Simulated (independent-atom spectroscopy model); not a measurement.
## Neutron scattering length density of SrGa₄

Material: SrGa₄, density 5.735 g/cm³ (from a cell in the Crystallography Open Database). Calculated from tabulated bound coherent scattering lengths (real part) and cross sections, with absorption scaled as 1/v; nuclear scattering only.

Wavelength 1.54 Å.

| Property | Result |
| --- | --- |
| Scattering length density | 3.41 × 10⁻⁶ Å⁻² |
| Critical q | 0.0131 Å⁻¹ |
| Absorption coefficient | 0.0991 cm⁻¹ |
| Incoherent coefficient | 0.00660 cm⁻¹ |
| N × coherent cross section (no crystal structure) | 0.310 cm⁻¹ |
| 1/e length, absorption and incoherent | 94.6 mm |
| X-ray scattering length density at Cu Kα (rₑNΣf₁, Henke) | 41.6 × 10⁻⁶ Å⁻² |
